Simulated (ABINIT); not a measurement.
Crystal: MgTl.

```
CELL_PARAMETERS angstrom
3.62800 0.00000 0.00000
0.00000 3.62800 0.00000
0.00000 0.00000 3.62800
ATOMIC_POSITIONS crystal
Tl 0.50000 0.50000 0.50000
Mg 0.00000 0.00000 0.00000
```

Base run:

```yaml
Program: ABINIT 10.8.3 (patched build)
Functional: PBEsol
Potentials_or_basis: PseudoDojo NC SR PBEsol v0.4.1 standard
Cutoff: 1034 eV
k_mesh: 5 × 5 × 5
Occupations: fermi-dirac, width 0.05 eV
Spin: no spin polarisation
```

Its results: band gap on the k mesh none (metal or under the smearing width); pressure -0.4 GPa.

Task: The run is repeated on the same cell with these changes: functional from PBEsol to LDA; potentials or basis from PseudoDojo NC SR PBEsol v0.4.1 standard to PseudoDojo NC SR LDA v0.4.1 standard; cutoff from 1034 eV to 1088 eV. What comes out?

Result: Band gap on the k mesh none (metal or under the smearing width); pressure -1.9 GPa.

Not every run made on this cell is shown here.

Wall time of the runs with 2 atoms in the input: PBEsol single point, 14 s on one thread of Intel Xeon Platinum 8488C (Sapphire Rapids); LDA single point, 16 s on one thread of Arm Neoverse V1. Each time covers all that its run computed. The hosts were shared with other jobs.
